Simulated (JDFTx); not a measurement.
**NbC (Niobocarbide): band structure with BLYP**

The system is NbC (Niobocarbide).

```xyz
2
Lattice="0.0000 2.2346 2.2346 2.2346 0.0000 2.2346 2.2346 2.2346 0.0000" Properties=species:S:1:pos:R:3 pbc="T T T"
Nb    0.0000    0.0000    0.0000
C     2.2346    2.2346    2.2346
```

* Program: JDFTx 1.7.0 (patched build)
* Task: band structure
* Functional: BLYP
* Potentials or basis: PseudoDojo-SR-PBE-0.5-standard with smoothed tails
* Cutoff: 1116 eV
* Density cutoff: 8925 eV
* k mesh: 10 × 10 × 10
* Occupations: fermi-dirac, width 0.05 eV
* Spin: no spin polarisation
* Band ratio of the Davidson solver: 1.3
* Local potential set to -Z/r beyond: 6 bohr
* Bands: 14
* Density cutoff over wavefunction cutoff: 8
* Max SCF steps: 30
* SCF threshold on the energy: 1e-06 Ha
* Solver of the electrons: minimize
* Further solve for the empty bands: no
* Start: density of an earlier self-consistent run, held fixed
* Path: G-X-W-K-G-L-U-W-L-K-U-X

The band gap along the path is none (metal or under the smearing width).

Levels at the corners of the path, in eV from the Fermi level:
| point | band 4 | band 5 | band 6 | band 7 | band 8 | band 9 | band 10 | band 11 | band 12 |
| --- | --- | --- | --- | --- | --- | --- | --- | --- | --- |
| Γ | -31.49 | -13.28 | -1.24 | -1.24 | -1.24 | -0.18 | -0.18 | -0.18 | 0.39 |
| X | -31.78 | -12.05 | -3.99 | -3.64 | -1.23 | -1.23 | 1.99 | 3.17 | 3.17 |
| W | -31.79 | -11.25 | -4.56 | -4.19 | -4.19 | 1.57 | 1.57 | 3.17 | 5.25 |
| K | -31.71 | -11.33 | -4.98 | -4.02 | -3.44 | -0.22 | 2.45 | 3.38 | 5.58 |
| Γ | -31.49 | -13.28 | -1.24 | -1.24 | -1.24 | -0.18 | -0.18 | -0.18 | 0.39 |
| L | -31.57 | -9.71 | -7.35 | -5.06 | -5.06 | 2.10 | 2.10 | 3.55 | 6.26 |
| U | -31.71 | -11.33 | -4.98 | -4.02 | -3.44 | -0.22 | 2.45 | 3.38 | 5.58 |
| W | -31.79 | -11.25 | -4.56 | -4.19 | -4.19 | 1.57 | 1.57 | 3.17 | 5.25 |
| L | -31.57 | -9.71 | -7.35 | -5.06 | -5.06 | 2.10 | 2.10 | 3.55 | 6.26 |
| K | -31.71 | -11.33 | -4.98 | -4.02 | -3.44 | -0.22 | 2.45 | 3.38 | 5.58 |
| U | -31.71 | -11.33 | -4.98 | -4.02 | -3.44 | -0.22 | 2.45 | 3.38 | 5.58 |
| X | -31.78 | -12.05 | -3.99 | -3.64 | -1.23 | -1.23 | 1.99 | 3.17 | 3.17 |

Run time: 12 s on 1 thread of Arm Neoverse V2 (shared host), peak memory 0.11 GiB.
